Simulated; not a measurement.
# Relaxation of W₃N₄

Level of theory: DFT PBE, scalar-relativistic, plane waves, PAW. Run with 420 eV cutoff, 8×8×8 k-mesh, Gaussian smearing of 0.10 eV, no spin polarisation.

What was changed: biaxial strain in the a-b plane, c and atoms relaxed: -2.0 %.

Spin–orbit coupling is left out, which can shift energies with elements as heavy as these.

Command:

```bash
dft run input.yaml --threads 2 --pin off --max-ram 5120MiB --backend cpu --events-out ev --progress --plain --runs-dir out
```

Input:

```yaml
crystal:
  lattice:
    - [4.1318140027, 0.0, 0.0]
    - [0.0, 4.1318140027, 0.0]
    - [0.0, 0.0, 4.2667303783]
  atoms:
    - { symbol: W, position: [0.5, 0.5, 0.0] }
    - { symbol: W, position: [0.0, 0.5, 0.5] }
    - { symbol: W, position: [0.5, 0.0, 0.5] }
    - { symbol: "N", position: [0.5, 0.5, 0.5] }
    - { symbol: "N", position: [0.5, 0.0, 0.0] }
    - { symbol: "N", position: [0.0, 0.5, 0.0] }
    - { symbol: "N", position: [0.0, 0.0, 0.5] }
basis:
  ecutwfc: 420
kpoints:
  mp_grid: { grid: [8, 8, 8] }
hamiltonian:
  xc: pbe
scf:
  occupations: { method: gaussian, width: 0.1 }
output:
  forces: true
  stress: true
  eigenvalues: true
  write_density: true
  write_potential: true
  elf: true
  volumetric_format: npy
relax:
  adjacent_minimum: "off"
  f_tol: 0.008
  max_steps: 40
  cell: { stress_tol: 0.015, fix: [a, b, gamma] }
```

F is the free energy. Steps run on the plane waves of an earlier cell, but the last one, and at times one on the way, on a freshly chosen basis, so a repeated geometry can differ a little in energy. The held parts of the cell keep their stress, so P needn't end at zero.

Steps:

| step | F − F(1) (eV) | largest force component (eV/Å) | V (Å³/atom) | P (GPa) |
| --- | --- | --- | --- | --- |
| 1 | 0.0000 | 0.000 | 10.406 | 11.27 |
| 2 | 0.0001 | 0.000 | 10.409 | 11.17 |
| 3 | 0.0001 | 0.000 | 10.410 | 11.15 |
| 4 | 0.0000 | 0.000 | 10.410 | 11.15 |

Relaxed structure:

```yaml
crystal:
  lattice:
    - [4.13181, 0.00000, 0.00000]
    - [0.00000, 4.13181, 0.00000]
    - [0.00000, 0.00000, 4.26826]
  atoms:
    - { symbol: W, position: [0.50000, 0.50000, 0.00000] }
    - { symbol: W, position: [0.00000, 0.50000, 0.50000] }
    - { symbol: W, position: [0.50000, 0.00000, 0.50000] }
    - { symbol: N, position: [0.50000, 0.50000, 0.50000] }
    - { symbol: N, position: [0.50000, 0.00000, 0.00000] }
    - { symbol: N, position: [0.00000, 0.50000, 0.00000] }
    - { symbol: N, position: [0.00000, 0.00000, 0.50000] }
```

Symmetry: P4/mmm, No. 123, tetragonal system. The conventional cell has a = 4.132 Å, b = 4.132 Å, c = 4.268 Å, α = 90.00°, β = 90.00°, γ = 90.00°. W (site symmetry 4/mmm) has 6 N at 2.07 to 2.13 Å as nearest neighbours. W (site symmetry mmm) has 6 N at 2.07 to 2.13 Å as nearest neighbours. N (site symmetry 4/mmm) is surrounded by 6 W at 2.07 to 2.13 Å. Around N (site symmetry mmm) lie 4 W at 2.07 to 2.13 Å. N (site symmetry 4/mmm) is surrounded by 4 W at 2.07 Å.

The run converged. The run took 42 s on 2 threads of Intel(R) Xeon(R) Platinum 8259CL CPU @ 2.50GHz (Skylake/Cascade Lake), with other jobs on the host, peak memory 0.5 GiB.